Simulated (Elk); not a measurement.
KBr under changes of volume

One of the cells (36.656 Å³/atom); the others are scaled copies at fixed shape and fractional positions:

```
Br K
1.0
     0.00000    3.32185    3.32185
     3.32185    0.00000    3.32185
     3.32185    3.32185    0.00000
Br K
1 1
Direct
  0.50000 0.50000 0.50000
  0.00000 0.00000 0.00000
```

```yaml
Program: Elk 11.2.3 (patched build)
Functional: PBE
Potentials_or_basis: APW+lo converged
rgkmax: 10
k_mesh: 7 × 7 × 7
Occupations: fermi-dirac, width 0.05 eV
Spin: no spin polarisation
```

```csv
volume (Å³/atom),energy over the lowest point (meV/atom),gap on the mesh (eV)
33.781,20.85,4.61
34.500,13.29,4.55
35.218,?,?
36.656,1.13,4.38
37.374,0.00,4.33
38.093,0.07,4.29
```

**Question.** What does the run at 35.218 Å³/atom give?

**Answer.** Energy over the lowest point 7.60 meV/atom; gap on the mesh 4.49 eV.

Worked out: A Birch-Murnaghan fit of order 3 (a polynomial in V^(-2/3)) to the other rows has its minimum at 37.68 Å³/atom with B0 = V·E''(V) = 13.5 GPa and B' = 4.7. It gives 7.62 meV/atom at 35.218 Å³/atom, against the run's 7.60. A straight line through the other rows of the gap, of slope -2.7 eV per unit of ln V (its deformation potential), gives 4.49 eV, against the run's 4.49.

Energies are extrapolated to zero smearing.

Caveats: an odd mesh through Γ misses points on the zone boundary, where band edges often lie (some runs). Spin-orbit coupling on Br is left out.

Time and hardware: 6 timed runs behind this (PBE equation of state; inputs of 2 atoms) needed 45 to 55 s of wall time each (median 50 s), on 4 threads of Arm Neoverse N1. Launch command: `OMP_NUM_THREADS=4 elk`. The hosts were shared, so the times are rough.
